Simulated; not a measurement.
**A run on SbAs that went wrong**

The input below was meant for crystalline SbAs, with PBE, plane waves and PAW.

```yaml
crystal:
  lattice:
    - [2.0327141219, 1.1735880455, 3.7165943]
    - [-2.0327141219, 1.1735880455, 3.7165943]
    - [0.0, -2.3471760909, 3.7165943]
  atoms:
    - { symbol: Sb, position: [0.22909841, 0.22909841, 0.22909841] }
    - { symbol: As, position: [0.77089959, 0.77089959, 0.77089959] }
basis:
  ecutwfc: 420
kpoints:
  mp_grid: { grid: [1, 1, 1] }
hamiltonian:
  xc: pbe
scf:
  occupations: { method: gaussian, width: 0.1 }
output:
  forces: true
  stress: true
  eigenvalues: true
```

From the log (HF is the Harris–Foulkes energy, dr2 the density residual in eV):

```text
Pseudopotential: Sb, paw, valence charge 15, recommended cutoff 420 eV (normal)
Pseudopotential: As, paw, valence charge 15, recommended cutoff 420 eV (normal)
Crystal: 2 atoms, lattice volume = 53.197 Å³
Basis set: ecut = 420 eV, 1027 PW (Γ), exchange–correlation on 60×60×60 points (8 copies of the dense FFT grid, shifted against one another)
Bands: 19, of which v1, the nominal top of the filled ones, is band 15 counted from 1 (14 counted from 0)
Symmetry: 6 space group operations
Space group: R3m (ITA 160), of the structure as read, at distance tolerance 3.8e-5 Å
k-points: 1
Initial density: superposition of atomic densities, corrected by the library's trained network
SCF iter   1: HF=-11332.197722 eV  Δρ=4.26e-2  dr2=1.58e0
SCF iter   2: HF=-11331.925677 eV  Δρ=1.93e-2  dr2=2.83e-1
SCF iter   3: HF=-11331.945898 eV  Δρ=2.95e-3  dr2=5.51e-3
SCF iter   4: HF=-11331.944836 eV  Δρ=1.08e-3  dr2=3.89e-4
SCF iter   5: HF=-11331.945456 eV  Δρ=2.67e-4  dr2=4.55e-5
SCF iter   6: HF=-11331.945472 eV  Δρ=5.89e-5  dr2=9.92e-7
SCF iter   7: HF=-11331.945473 eV  Δρ=1.92e-5  dr2=1.04e-7
SCF iter   8: F=-11331.945474 eV  HF=-11331.945474 eV  Δρ=3.50e-6  dr2=7.03e-9
SCF 1 converged in 8 iterations: F = -11331.945474 eV  dr2 = 7.03e-9
SCF converged after 8 iterations
Free energy (F): -11331.945474 eV
E sigma→0 (E₀):  -11331.945474 eV
Fermi energy:    10.579656 eV
--- Forces (eV/Å), atoms counted from 1 ---
  atom   1  Sb    -0.00000000     0.00000000     3.03465516
  atom   2  As     0.00000000    -0.00000000    -3.03461265
--- Stress (GPa, compression-positive) ---
       42.301768       0.000000      -0.000000
        0.000000      42.301768       0.000000
        0.000000       0.000000      53.117255
  P = ⅓ Tr σ = 45.9069 GPa (459.069 kbar)
```

**Question.** What is the cause?
A. A Hubbard U on a species that isn't in the cell
B. A Hubbard U on a shell that the atom lacks
C. A functional's name that the program doesn't know
D. One k-point for a metal
E. Cartesian positions typed as fractional ones

**Answer.** D. One point can't sample a Fermi surface. The cure is a converged mesh.

Mended input, as a difference:

```diff
 kpoints:
-  mp_grid: { grid: [1, 1, 1] }
+  mp_grid: { grid: [12, 12, 12] }
```

With the mended input the run converges and gives no gap, a pressure of 1.19 GPa. The faulty run's energy lay 4.35 eV per atom higher.

Time and hardware: of two timed runs behind this (PBE single point; inputs of 2 atoms), the shorter took 0.36 s of wall time and the longer 9.3 s, on 2 threads (processor not recorded). The program was a development build.
